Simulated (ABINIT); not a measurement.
Runs of ABINIT 10.8.3 (patched build) on BaO. The structure is cubic, space group Fm-3m (No. 225). The conventional cell has a = 5.500 Å, b = 5.500 Å, c = 5.500 Å, α = 90.00°, β = 90.00°, γ = 90.00°. Around Ba (site symmetry m-3m) lie 6 O at 2.75 Å. O (site symmetry m-3m) has 6 Ba at 2.75 Å as nearest neighbours. 

```csv
potentials or basis,cutoff (eV),V0 of scaled cells (Å³/atom),B0 (GPa)
PseudoDojo NC SR PBE v0.4 stringent,1252,21.60,69
SG15 NC PBE v1.2,1143,21.61,69
PseudoDojo NC SR PBE v0.5 standard,1143,(a),69
unnamed-code NC PBE,1252,21.63,69
```

Alike in all rows: task equation of state; level PBE; no spin polarisation; cell as given; k mesh 8 × 8 × 8; smearing fermi-dirac 0.05 eV.

Task: Estimate the missing entries.

Result: (a) 21.59.

Caveats: pressures at fixed basis lie under the slope of the energies.

Timing: 4 timed runs behind this (PBE equation of state; inputs of 2 atoms) took 5.5 to 7.1 min of wall time each, on one thread of Arm Neoverse V2. Launch command: `abinit run.abi > log 2>&1`. The hosts were shared, so the times are rough.
